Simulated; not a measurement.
## Si with Al replacing Si — gradients around a point defect

Defect: Al replacing Si, cell charge -1, 54 atoms; a supercell of Si (diamond type, Fd-3m) built from a structure deposited in the COD, with the ions relaxed around the defect (PBE).

Space group F-43m (No. 216); a = 16.2921 Å.

```
site  Wyckoff  site symmetry       x       y       z
  Al       4a           -43m  0.0000  0.0000  0.0000
 Si2      48h            ..m  0.1668  0.9990  0.1668
 Si5      16e            .3m  0.3332  0.8332  0.1668
 Si9      16e            .3m  0.6665  0.6665  0.3335
Si15      24f           2.mm  0.5000  0.6669  0.5000
Si28      16e            .3m  0.0847  0.9153  0.0847
Si29      24g           2.mm  0.2500  0.9173  0.2500
Si33      48h            ..m  0.5833  0.7506  0.4167
Si41      16e            .3m  0.4166  0.5834  0.4166
Si54       4c           -43m  0.7500  0.2500  0.7500
```

One atom of each set is listed; the run and its k-mesh use a cell of 54 atoms with edges of 11.52, 11.52, 11.52 Å.

Level of theory: DFT, PBE, plane waves and PAW (field gradients read without the response of the frozen cores, which leaves them typically 4 to 6 % off), scalar-relativistic, 420 eV cutoff, Γ-centred 3×3×3 k-points, Fermi–Dirac smearing 0.01 eV, cell charge -1.

V_zz is the principal component of the electric field gradient with the largest magnitude, η = (V_xx − V_yy)/V_zz and C_Q = eQV_zz/h.

Moments used: Q(27Al) = 146.6 mb. A dash for C_Q marks nuclei without such a moment.

(1) List the sites by distance from the defect with their parameters.

Answers

(1) The run is not spin-polarised.

```
site  atoms alike  distance (Å)  to the next image (Å)  V_zz (10²¹ V/m²)     η  C_Q (MHz)
  Al            1          0.00                  11.52              0.00     –          0
Si28            4          2.39                   9.67             -3.27  0.00          –
 Si2           12          3.84                   7.68             -0.74  0.64          –
Si33           12          4.49                   8.04              0.17  0.95          –
Si15            6          5.43                   8.59             0.097  0.75          –
Si29            6          5.92                   5.92             -0.60  0.94          –
Si54            1          7.05                   7.05              0.00     –          –
```

The nearest sites are listed, then the nearest (where missing) and the farthest of each element: 7 of 10 sites, with |V_zz| up to 0.13 on the others.

In the pure host every site is cubic and has no gradient, so all of these come from the defect and its images.

The impurity has 4 Si at 2.39 Å.

The defect repeats with the cell of 54 atoms, so it feels its images. Si29 and Si54 lie about as near to a second image as to the first, so V_zz and η there (zeros too) aren't those beside a lone defect. The relaxation keeps the site symmetry -43m of the start, so the impurity can't leave its site; a start off the site could end lower. A uniform background compensates the cell's charge. With a gap of 0.5 eV on this mesh, small gradients can still move by 0.1 × 10²¹ V/m² or more as the k-mesh gets denser. Where η is near 1 the sign of V_zz means little.

Time and hardware: the run behind this (54 atoms in its input) took 60 s of wall time on 4 threads of Intel Xeon Platinum 8259CL (Skylake/Cascade Lake), with a peak memory of 3.6 GiB. Launch command: `dft run input.yaml --threads 4 --pin off --max-ram 8192MiB --backend cpu --events-out ev --progress --plain --runs-dir out`. The machine was shared with other jobs. The program was a development build.
